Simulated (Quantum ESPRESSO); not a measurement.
# LaBi (Fm-3m) in Quantum ESPRESSO: further runs, part 3 of 3

Quantum ESPRESSO 7.5.

## Step 4: Wannier functions, LDA

File pw.in:

```
&CONTROL
  calculation = 'scf'
  prefix = 'pwscf'
  outdir = './tmp'
  pseudo_dir = './pseudo'
  tprnfor = .true.
  tstress = .true.
  disk_io = 'low'
/
&SYSTEM
  ibrav = 0
  nat = 2
  ntyp = 2
  ecutwfc = 50
  ecutrho = 300
  nbnd = 20
  occupations = 'smearing'
  smearing = 'fd'
  degauss = 0.00367493
/
&ELECTRONS
  conv_thr = 4d-10
  electron_maxstep = 120
  mixing_beta = 0.5
/
ATOMIC_SPECIES
Bi   208.9804 Bi.LDA_PW-JTH.UPF
La   138.9055 La.LDA_PW-JTH.UPF
CELL_PARAMETERS angstrom
   0.0000000000    3.2825000000    3.2825000000
   3.2825000000    0.0000000000    3.2825000000
   3.2825000000    3.2825000000    0.0000000000
ATOMIC_POSITIONS crystal
Bi     0.5000000000    0.5000000000    0.5000000000
La     0.0000000000    0.0000000000    0.0000000000
K_POINTS automatic
5 5 5 0 0 0
```

File nscf.in:

```
&CONTROL
  calculation = 'nscf'
  prefix = 'pwscf'
  outdir = './tmp'
  pseudo_dir = './pseudo'
  disk_io = 'low'
/
&SYSTEM
  ibrav = 0
  nat = 2
  ntyp = 2
  ecutwfc = 50
  ecutrho = 300
  nbnd = 28
  occupations = 'smearing'
  smearing = 'fd'
  degauss = 0.00367493
  nosym = .true.
  noinv = .true.
/
&ELECTRONS
  conv_thr = 1d-09
  electron_maxstep = 120
  mixing_beta = 0.5
  diago_full_acc = .true.
/
ATOMIC_SPECIES
Bi   208.9804 Bi.LDA_PW-JTH.UPF
La   138.9055 La.LDA_PW-JTH.UPF
CELL_PARAMETERS angstrom
   0.0000000000    3.2825000000    3.2825000000
   3.2825000000    0.0000000000    3.2825000000
   3.2825000000    3.2825000000    0.0000000000
ATOMIC_POSITIONS crystal
Bi     0.5000000000    0.5000000000    0.5000000000
La     0.0000000000    0.0000000000    0.0000000000
K_POINTS crystal
64
  0.00000000   0.00000000   0.00000000 1.56250000e-02
  0.00000000   0.00000000   0.25000000 1.56250000e-02
  0.00000000   0.00000000   0.50000000 1.56250000e-02
  0.00000000   0.00000000   0.75000000 1.56250000e-02
  0.00000000   0.25000000   0.00000000 1.56250000e-02
  0.00000000   0.25000000   0.25000000 1.56250000e-02
[... 56 lines left out ...]
  0.75000000   0.75000000   0.50000000 1.56250000e-02
  0.75000000   0.75000000   0.75000000 1.56250000e-02
```

File pw2wan.in:

```
&INPUTPP
  prefix = 'pwscf'
  outdir = './tmp'
  seedname = 'w'
  write_mmn = .true.
  write_amn = .true.
/
```

File bands.in:

```
&CONTROL
  calculation = 'bands'
  prefix = 'pwscf'
  outdir = './tmp'
  pseudo_dir = './pseudo'
  disk_io = 'low'
/
&SYSTEM
  ibrav = 0
  nat = 2
  ntyp = 2
  ecutwfc = 50
  ecutrho = 300
  nbnd = 28
  occupations = 'smearing'
  smearing = 'fd'
  degauss = 0.00367493
/
&ELECTRONS
  conv_thr = 1d-08
  electron_maxstep = 120
  mixing_beta = 0.5
  diago_full_acc = .true.
/
ATOMIC_SPECIES
Bi   208.9804 Bi.LDA_PW-JTH.UPF
La   138.9055 La.LDA_PW-JTH.UPF
CELL_PARAMETERS angstrom
   0.0000000000    3.2825000000    3.2825000000
   3.2825000000    0.0000000000    3.2825000000
   3.2825000000    3.2825000000    0.0000000000
ATOMIC_POSITIONS crystal
Bi     0.5000000000    0.5000000000    0.5000000000
La     0.0000000000    0.0000000000    0.0000000000
K_POINTS crystal
77
  0.00000000   0.00000000   0.00000000 1
  0.04166700   0.00000000   0.04166700 1
  0.08333300   0.00000000   0.08333300 1
  0.12500000   0.00000000   0.12500000 1
  0.16666700   0.00000000   0.16666700 1
  0.20833300   0.00000000   0.20833300 1
[... 69 lines left out ...]
  0.53125000   0.06250000   0.53125000 1
  0.50000000   0.00000000   0.50000000 1
```

File w.win:

```
num_wann = 13
num_bands = 22
guiding_centres = true
dis_froz_max = 10.84
dis_num_iter = 600
dis_mix_ratio = 0.5
dis_conv_tol = 1.0d-9
num_iter = 0
conv_tol = 1.0d-9
conv_window = 4
num_print_cycles = 40
fermi_energy = 9.8424
bands_plot = true
write_hr = true
mp_grid = 4 4 4
exclude_bands = 1-6
begin projections
Bi: s;p
La: s;p;d
end projections
begin unit_cell_cart
ang
  0.0000000000   3.2825000000   3.2825000000
  3.2825000000   0.0000000000   3.2825000000
  3.2825000000   3.2825000000   0.0000000000
end unit_cell_cart
begin atoms_frac
Bi   0.5000000000   0.5000000000   0.5000000000
La   0.0000000000   0.0000000000   0.0000000000
end atoms_frac
begin kpoint_path
G   0.0000000000   0.0000000000   0.0000000000  X   0.5000000000   0.0000000000   0.5000000000
X   0.5000000000   0.0000000000   0.5000000000  W   0.5000000000   0.2500000000   0.7500000000
W   0.5000000000   0.2500000000   0.7500000000  K   0.3750000000   0.3750000000   0.7500000000
K   0.3750000000   0.3750000000   0.7500000000  G   0.0000000000   0.0000000000   0.0000000000
G   0.0000000000   0.0000000000   0.0000000000  L   0.5000000000   0.5000000000   0.5000000000
L   0.5000000000   0.5000000000   0.5000000000  U   0.6250000000   0.2500000000   0.6250000000
U   0.6250000000   0.2500000000   0.6250000000  W   0.5000000000   0.2500000000   0.7500000000
W   0.5000000000   0.2500000000   0.7500000000  L   0.5000000000   0.5000000000   0.5000000000
L   0.5000000000   0.5000000000   0.5000000000  K   0.3750000000   0.3750000000   0.7500000000
U   0.6250000000   0.2500000000   0.6250000000  X   0.5000000000   0.0000000000   0.5000000000
end kpoint_path
bands_num_points = 12
begin kpoints
  0.00000000   0.00000000   0.00000000
  0.00000000   0.00000000   0.25000000
  0.00000000   0.00000000   0.50000000
  0.00000000   0.00000000   0.75000000
  0.00000000   0.25000000   0.00000000
  0.00000000   0.25000000   0.25000000
[... 56 lines left out ...]
  0.75000000   0.75000000   0.50000000
  0.75000000   0.75000000   0.75000000
end kpoints
```

Potentials or basis: JTH 2.0 LDA.

Command:

```sh
> OMP_NUM_THREADS=1 pw.x -in pw.in > pw.out
> OMP_NUM_THREADS=1 pw.x -in nscf.in > nscf.out
> wannier90.x -pp w
> OMP_NUM_THREADS=1 pw2wannier90.x -in pw2wan.in > pw2wan.out
> wannier90.x w
> OMP_NUM_THREADS=1 pw.x -in bands.in > bands.out
```

pw.out:

```text
This program is part of the open-source Quantum ESPRESSO suite
     for quantum simulation of materials; please cite
         "P. Giannozzi et al., J. Phys.:Condens. Matter 21 395502 (2009);
         "P. Giannozzi et al., J. Phys.:Condens. Matter 29 465901 (2017);
         "P. Giannozzi et al., J. Chem. Phys. 152 154105 (2020);
     in publications or presentations arising from this work. More details at

     file Bi.LDA_PW-JTH.UPF: wavefunction(s)  6S 0S 6P 0P 5D 0D renormalized
     file La.LDA_PW-JTH.UPF: wavefunction(s)  5S 6S 5P 0P 5D 0D 4F 0F renormalized
     Message from routine setup:
     using ibrav=0 with symmetry is DISCOURAGED, use correct ibrav instead

     G-vector sticks info
     --------------------
     sticks:   dense  smooth     PW     G-vecs:    dense   smooth      PW
     Sum        1585    1069    313                41703    22899    3695

     Using Slab Decomposition

     bravais-lattice index     =            0
     lattice parameter (alat)  =       8.7724  a.u.
     unit-cell volume          =     477.3543 (a.u.)^3
     number of atoms/cell      =            2
     number of atomic types    =            2
     number of electrons       =        26.00
     number of Kohn-Sham states=           20
     kinetic-energy cutoff     =      50.0000  Ry
     charge density cutoff     =     300.0000  Ry
     scf convergence threshold =      4.0E-10
     mixing beta               =       0.5000
     number of iterations used =            8  plain     mixing
     Exchange-correlation= SLA PW NOGX NOGC
                           (   1   4   0   0   0   0   0)

     celldm(1)=   8.772404  celldm(2)=   0.000000  celldm(3)=   0.000000
     celldm(4)=   0.000000  celldm(5)=   0.000000  celldm(6)=   0.000000

     crystal axes: (cart. coord. in units of alat)
               a(1) = (   0.000000   0.707107   0.707107 )
               a(2) = (   0.707107   0.000000   0.707107 )
               a(3) = (   0.707107   0.707107   0.000000 )

     reciprocal axes: (cart. coord. in units 2 pi/alat)
               b(1) = ( -0.707107  0.707107  0.707107 )
               b(2) = (  0.707107 -0.707107  0.707107 )
               b(3) = (  0.707107  0.707107 -0.707107 )

     PseudoPot. # 1 for Bi read from file:
     Bi.LDA_PW-JTH.UPF
     Pseudo is Projector augmented-wave + core cor, Zval = 15.0
     Generated using ATOMPAW code
     Shape of augmentation charge: BESSEL
     Using radial grid of 1131 points,  6 beta functions with:
                l(1) =   0
[... 43 lines left out ...]
        k(    7) = (   0.0000000  -0.2828427   0.2828427), wk =   0.1920000
        k(    8) = (   0.5656854  -0.0000000   0.0000000), wk =   0.0960000
        k(    9) = (   0.0000000  -0.5656854   0.5656854), wk =   0.1920000
        k(   10) = (  -0.1414214  -0.4242641   0.7071068), wk =   0.3840000

     Dense  grid:    41703 G-vectors     FFT dimensions: (  50,  50,  50)

     Smooth grid:    22899 G-vectors     FFT dimensions: (  40,  40,  40)

     Check: negative core charge=   -0.000004

     Initial potential from superposition of free atoms

     starting charge      25.9921, renormalised to      26.0000
     Starting wfcs are   50 randomized atomic wfcs

     Self-consistent Calculation

     iteration #  1     ecut=    50.00 Ry     beta= 0.50
     Davidson diagonalization with overlap
     ethr =  1.00E-02,  avg # of iterations =  1.8

     Threshold (ethr) on eigenvalues was too large:
     Diagonalizing with lowered threshold

     Davidson diagonalization with overlap
     ethr =  9.99E-05,  avg # of iterations =  4.1

     total energy              =   -1329.07637391 Ry
     estimated scf accuracy    <       0.02254693 Ry
[... 71 lines left out ...]
     iteration # 12     ecut=    50.00 Ry     beta= 0.50
     Davidson diagonalization with overlap
     ethr =  1.30E-11,  avg # of iterations =  4.6

     End of self-consistent calculation

          k = 0.0000 0.0000 0.0000 (  2741 PWs)   bands (ev):

   -22.7755 -11.6435 -11.6435 -11.5877 -11.5877 -11.5877  -6.3466  -6.3466
    -6.3466  -0.5923  10.2047  10.2047  10.2047  11.1749  11.1749  11.1749
    11.6954  12.0034  12.0034  12.0606

          k = 0.1414 0.1414-0.1414 (  2830 PWs)   bands (ev):
[... 19 lines left out ...]
   -22.7608 -11.6543 -11.6483 -11.5888 -11.5819 -11.5808  -6.5771  -6.3725
    -6.3671   0.0880   7.4807   8.6989   9.0523  10.8476  11.8308  11.8467
    11.9378  11.9560  12.0105  12.1022

          k =-0.1414-0.4243 0.4243 (  2856 PWs)   bands (ev):

   -22.7577 -11.6602 -11.6499 -11.5860 -11.5825 -11.5804  -6.6310  -6.4051
    -6.3283   0.2903   7.1396   8.4509   8.4848  11.5889  11.7415  11.7921
    11.9492  11.9842  12.0272  12.0557

          k = 0.0000-0.2828 0.2828 (  2848 PWs)   bands (ev):
[... 13 lines left out ...]
   -22.7562 -11.6467 -11.6351 -11.5895 -11.5787 -11.5775  -6.5424  -6.4916
    -6.3994  -0.0165   8.3931   8.3961   9.1505  10.6569  11.8343  11.8579
    11.9247  11.9455  12.0235  12.1281

          k =-0.1414-0.4243 0.7071 (  2842 PWs)   bands (ev):

   -22.7568 -11.6541 -11.6382 -11.5869 -11.5824 -11.5777  -6.5525  -6.4693
    -6.3876   0.1029   7.7967   8.5977   8.6631  11.3024  11.7225  11.8880
    11.8976  11.9764  12.0221  12.0636

     the Fermi energy is     9.8424 ev

!    total energy              =   -1329.07823228 Ry
     total all-electron energy =     -1329.078232 Ry
     estimated scf accuracy    <          3.1E-11 Ry
     smearing contrib. (-TS)   =      -0.00046947 Ry
     internal energy E=F+TS    =   -1329.07776281 Ry

     The total energy is F=E-TS. E is the sum of the following terms:
     one-electron contribution =     -57.95968240 Ry
     hartree contribution      =      49.59002096 Ry
     xc contribution           =     -34.78195723 Ry
     ewald contribution        =    -156.85684119 Ry
     one-center paw contrib.   =   -1129.06930295 Ry

     convergence has been achieved in  12 iterations

     Forces acting on atoms (cartesian axes, Ry/au):

     atom    1 type  1   force =    -0.00000000    0.00000000    0.00000000
     atom    2 type  2   force =     0.00000000   -0.00000000   -0.00000000

     Total force =     0.000000     Total SCF correction =     0.000000

     Computing stress (Cartesian axis) and pressure

          total   stress  (Ry/bohr**3)                   (kbar)     P=      -16.58
  -0.00011273   0.00000000  -0.00000000          -16.58        0.00       -0.00
   0.00000000  -0.00011273  -0.00000000            0.00      -16.58       -0.00
  -0.00000000  -0.00000000  -0.00011273           -0.00       -0.00      -16.58

=------------------------------------------------------------------------------=
   JOB DONE.
=------------------------------------------------------------------------------=
```

Wall time 4.6 min (1 thread of Arm Neoverse V2, shared host); peak memory 0.44 GiB.

Results:

- Free energy: -18083.0306 eV
- Pressure: -1.7 GPa
- Band gap on the k mesh: none (metal or under the smearing width)
- Total Wannier spread: 78.20 Å² over 13 functions
- RMS miss of the Wannier bands: 0.037 eV

Levels at the corners of the path, in eV from the Fermi level:
| point | band 10 | band 11 | band 12 | band 13 | band 14 | band 15 | band 16 | band 17 |
| --- | --- | --- | --- | --- | --- | --- | --- | --- |
| Γ | -10.43 | 0.36 | 0.36 | 0.36 | 1.33 | 1.33 | 1.33 | 1.85 |
| X | -10.02 | -1.46 | -0.15 | -0.15 | -0.13 | 2.01 | 2.04 | 2.09 |
| W | -9.77 | -1.67 | -1.32 | -1.32 | 1.70 | 1.70 | 2.06 | 2.06 |
| K | -9.79 | -1.78 | -1.43 | -0.89 | 1.08 | 1.98 | 2.00 | 2.08 |
| Γ | -10.43 | 0.36 | 0.36 | 0.36 | 1.33 | 1.33 | 1.33 | 1.85 |
| L | -9.38 | -3.19 | -1.53 | -1.53 | 1.78 | 1.98 | 1.98 | 2.16 |
| U | -9.79 | -1.78 | -1.43 | -0.89 | 1.08 | 1.98 | 2.00 | 2.08 |
| W | -9.77 | -1.67 | -1.32 | -1.32 | 1.70 | 1.70 | 2.06 | 2.06 |
| L | -9.38 | -3.19 | -1.53 | -1.53 | 1.78 | 1.98 | 1.98 | 2.16 |
| K | -9.79 | -1.78 | -1.43 | -0.89 | 1.08 | 1.98 | 2.00 | 2.08 |
| U | -9.79 | -1.78 | -1.43 | -0.89 | 1.08 | 1.98 | 2.00 | 2.08 |
| X | -10.02 | -1.46 | -0.15 | -0.15 | -0.13 | 2.01 | 2.04 | 2.09 |

Wannier functions:
```tsv
function	nearest atom	distance (Å)	spread (Å²)	on-site energy from the reference level (eV)
1	1 Bi	0.01	2.26	-9.11
2	1 Bi	0.10	5.06	-0.25
3	1 Bi	0.06	4.78	-0.16
4	1 Bi	0.12	5.40	-0.32
5	2 La	0.93	43.18	1.80
6	2 La	0.00	1.08	-16.17
7	2 La	0.00	1.07	-16.17
8	2 La	0.00	1.08	-16.17
9	2 La	0.13	3.02	1.11
10	2 La	0.11	2.82	2.35
11	2 La	0.20	2.74	2.24
12	2 La	0.10	3.08	1.05
13	2 La	0.25	2.64	2.23
```

Parts of the spread (Å²): invariant 18.99, diagonal 40.477, off-diagonal 18.74, total 78.20. Against the direct bands the interpolation misses by 37 meV (root mean square) and 190 meV at most, for states up to 1 eV over the reference level.

Caveat: the k mesh is coarse; spin-orbit coupling is left out, which moves the levels of the heavy elements.

## Step 5: Summary

| task | level | potentials or basis | cell | k mesh | cutoff (eV) | smearing | form of the LDA correlation | iterations | k mesh for the Wannier functions | projections | gap on the mesh (eV) | pressure (GPa) |
| --- | --- | --- | --- | --- | --- | --- | --- | --- | --- | --- | --- | --- |
| phonons | PBE | GBRV 1.5 PBE | relaxed | 7 × 7 × 7 | 612 | gaussian 0.272 eV | - | - | - | - | none | 0.0 |
| phonons | LDA | JTH 2.0 LDA | relaxed | 7 × 7 × 7 | 680 | gaussian 0.2 eV | PW92 | - | - | - | none | 0.0 |
| Wannier functions | LDA | JTH 2.0 LDA | as given | 5 × 5 × 5 | 680 | fermi-dirac 0.05 eV | PW92 | 0 | 4 × 4 × 4 | Bi sp, La spd | none | -1.7 |

Alike in all rows: no spin polarisation.

Caveats: spin-orbit coupling is left out, which moves the levels of the heavy elements.

Absolute energies hang on the potentials; compare differences alone.
